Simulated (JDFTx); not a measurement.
**TlBr under changes of volume**

One of the cells (31.522 Å³/atom); the others are scaled copies at fixed shape and fractional positions:

```
Tl Br
1.0
     3.98000    0.00000    0.00000
     0.00000    3.98000    0.00000
     0.00000    0.00000    3.98000
Tl Br
1 1
Direct
  0.00000 0.00000 0.00000
  0.50000 0.50000 0.50000
```

* Program: JDFTx 1.7.0 (patched build)
* Functional: PBEsol
* Potentials or basis: PseudoDojo-SR-PBEsol-0.4.1-standard with smoothed tails
* Cutoff: 844 eV
* Density cutoff: 6748 eV
* k mesh: 7 × 7 × 7
* Occupations: fermi-dirac, width 0.05 eV
* Spin: no spin polarisation

```csv
volume (Å³/atom),energy over the lowest point (meV/atom),pressure (GPa),gap on the mesh (eV)
29.631,0.07,0.3,2.11
30.262,0.00,-0.3,2.14
30.892,?,?,?
31.522,5.93,-1.2,2.19
32.153,11.44,-1.6,2.22
32.783,18.36,-1.9,2.25
33.414,26.52,-2.2,2.27
```

Task: What does the run at 30.892 Å³/atom give?

Result: Energy over the lowest point 2.04 meV/atom; pressure -0.8 GPa; gap on the mesh 2.17 eV.

Worked out: A Birch-Murnaghan fit of order 3 (a polynomial in V^(-2/3)) to the other rows has its minimum at 29.96 Å³/atom with B0 = V·E''(V) = 27 GPa and B' = 5.3. It gives 2.04 meV/atom at 30.892 Å³/atom, against the run's 2.04, and -dE/dV = -0.8 GPa, against -0.8. A straight line through the other rows of the gap, of slope 1.34 eV per unit of ln V (its deformation potential), gives 2.17 eV, against the run's 2.17.

Energies are extrapolated to zero smearing.

Caveats: spin-orbit coupling is left out, which as a rule narrows the gap of such compounds by several tenths of an eV; an odd mesh through Γ misses points on the zone boundary, where band edges often lie.

Time and hardware: 7 timed runs behind this (PBEsol equation of state; inputs of 2 atoms) took 40 to 44 s of wall time each (median 41 s), on one thread of Arm Neoverse V1. Launch command: `jdftx -c 1 -i TlBr.in -o TlBr.out`. The hosts were shared with other jobs, which can slow a run.
